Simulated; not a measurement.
**ScB2: a prediction, then the measurements**

These are results of DFT PBEsol, scalar-relativistic, plane waves, PAW, not measurements.

Plane waves to 420 eV, a k mesh through Γ of 18×18×12 on the computed 3-atom cell and Gaussian smearing (0.10 eV); no spin polarisation.

Relaxed structure, symmetry kept:

```cif
data_structure
_symmetry_space_group_name_H-M 'P6/mmm'
_symmetry_Int_Tables_number 191
_cell_length_a 3.1260
_cell_length_b 3.1260
_cell_length_c 3.4837
_cell_angle_alpha 90.000
_cell_angle_beta 90.000
_cell_angle_gamma 120.000
_cell_volume 29.48
loop_
_atom_site_label
_atom_site_type_symbol
_atom_site_symmetry_multiplicity
_atom_site_Wyckoff_symbol
_atom_site_fract_x
_atom_site_fract_y
_atom_site_fract_z
_atom_site_occupancy
Sc1 Sc 1 a 0.00000 0.00000 0.00000 1
B1 B 2 d 0.33333 0.66667 0.50000 1
```

| Quantity | Value |
| --- | --- |
| Space group | P6/mmm (No. 191) |
| Volume per atom | 66.3 bohr³ |
| Formation energy from the elements' standard states (uncorrected) | -0.894 eV/atom |
| Kohn–Sham band gap | none (metal) |
| Density of states at the Fermi level | 0.98 states/eV per cell |
| Löwdin character within 0.5 eV of the Fermi level | Sc 3d 67 %, B 2p 29 % |
| Bulk modulus | 199 GPa |
| Its pressure derivative | 3.8 |
| Bader charges (e) | Sc (1 in the cell) 1.49, B (2 in the cell) -0.75 |

**What was measured.**

From a printed reference work, data compilation, for a bulk crystal of ScB2: lattice constant a 3.146 Å; lattice constant c 3.517 Å.

Measured lattice constant a of ScB2: 3.146 Å (a printed reference work, data compilation). This calculation gives 3.126 Å (-0.6 %). A measured lattice constant c of ScB2 is 3.517 Å (a printed reference work, data compilation); the calculated 3.484 Å misses it by -0.9 %. The calculation is for 0 K without zero-point motion.

Run times: 8 of the runs behind this (inputs of 2 to 12 atoms) took 0.59 to 96 s of wall time each (median 50 s), on 1 to 8 threads of AMD EPYC 7571 (where recorded). For example: PBEsol fixed-volume relaxation (4 runs), 48 to 56 s each on one thread; PBEsol single point, 75 s on one thread; PBEsol cell relaxation, 96 s on one thread. This isn't a like-for-like benchmark. Some hosts were shared, so the times are rough. The program was a development build.
